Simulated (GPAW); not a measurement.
Ag2O:

```
Ag O
1.0
     4.71800    0.00000    0.00000
     0.00000    4.71800    0.00000
     0.00000    0.00000    4.71800
Ag O
4 2
Direct
  0.75000 0.25000 0.75000
  0.75000 0.75000 0.25000
  0.25000 0.75000 0.75000
  0.25000 0.25000 0.25000
  0.50000 0.50000 0.50000
  0.00000 0.00000 0.00000
```

* Program: GPAW 26.7.0
* Task: relaxation of cell and atoms
* Functional: PBE
* Potentials or basis: GPAW PAW data sets (gpaw-data 1.2.1)
* Cutoff: 800 eV
* Basis: pw
* k mesh: 5 × 5 × 5
* Occupations: fermi-dirac, width 0.05 eV
* Spin: no spin polarisation

At the start: pressure 4.9 GPa; volume 17.50 Å³/atom.

Question: Where does the relaxation end?

Answer: Over 4 steps the energy falls by 15.8 meV/atom and the volume is 18.57 Å³/atom (+6.1 %); space group Pn-3m (No. 224, to 0.05 Å).

The path:
| step | energy change (eV) | largest force (eV/Å) | pressure (GPa) | volume (Å³) |
| --- | --- | --- | --- | --- |
| 1 | 0.0000 | 0.0000 | 4.90 | 105.02 |
| 2 | -0.0120 | 0.0000 | 4.54 | 105.42 |
| 3 | -0.0940 | 0.0001 | 0.33 | 110.95 |
| 4 | -0.0946 | 0.0001 | 0.03 | 111.42 |

Final structure:
```xyz
6
Lattice="4.8119 0.0000 0.0000 0.0000 4.8119 0.0000 0.0000 0.0000 4.8119" Properties=species:S:1:pos:R:3 pbc="T T T"
Ag    3.6089    1.2030    3.6089
Ag    3.6089    3.6089    1.2030
Ag    1.2030    3.6089    3.6089
Ag    1.2030    1.2030    1.2030
O     2.4059    2.4059    2.4059
O     0.0000    0.0000    0.0000
```

Caveat: the real-space grid changes only in steps as the cell moves.

Timing: the PBE cell relaxation behind this (6 atoms in its input) took 3.5 min (wall time) on one thread of Arm Neoverse V2. The host was shared with other jobs.
